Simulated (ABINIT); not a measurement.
The system is CSO.

```
CELL_PARAMETERS angstrom
3.29399 1.90179 2.02352
-3.29399 1.90179 2.02352
0.00000 -3.80357 2.02352
ATOMIC_POSITIONS crystal
S 0.54100 0.54100 0.54100
O 0.99149 0.99149 0.99149
C 0.79770 0.79770 0.79770
```

The cell comes from a database or a generator and needn't be the stable form of this composition.

Base run:

| Quantity | Value |
| --- | --- |
| Program | ABINIT 10.8.3 (patched build) |
| Functional | PBEsol |
| Potentials or basis | PseudoDojo NC SR PBEsol v0.4.1 standard |
| Cutoff | 1007 eV |
| k mesh | 5 × 5 × 5 |
| Occupations | fermi-dirac, width 0.05 eV |
| Spin | no spin polarisation |

Its results: band gap on the k mesh 4.94 eV, indirect (least direct gap 5.06 eV); largest force 1.050 eV/Å.

Problem. The run is repeated on the same cell with these changes: functional from PBEsol to LDA; potentials or basis from PseudoDojo NC SR PBEsol v0.4.1 standard to PseudoDojo NC SR LDA v0.4.1 standard; cutoff from 1007 eV to 952 eV. What comes out?

Solution. Band gap on the k mesh 4.82 eV, indirect (least direct gap 4.96 eV); largest force 1.349 eV/Å.

Caveats: an odd mesh through Γ misses points on the zone boundary, where band edges often lie; forces of over 1 eV/Å show positions far from the minimum, so gaps and moduli don't describe the material at rest.

Wall time of the runs with 3 atoms in the input: PBEsol single point, 22 s on 4 MPI ranks of Intel Xeon Platinum 8259CL (Skylake/Cascade Lake); LDA single point, 36 s on 4 MPI ranks of Intel Xeon at 2.5 GHz (Skylake/Cascade Lake). Launch command: `mpirun --bind-to none -np 4 abinit run.abi > log 2>&1`. This isn't a like-for-like benchmark. The hosts were shared, so the times are rough.
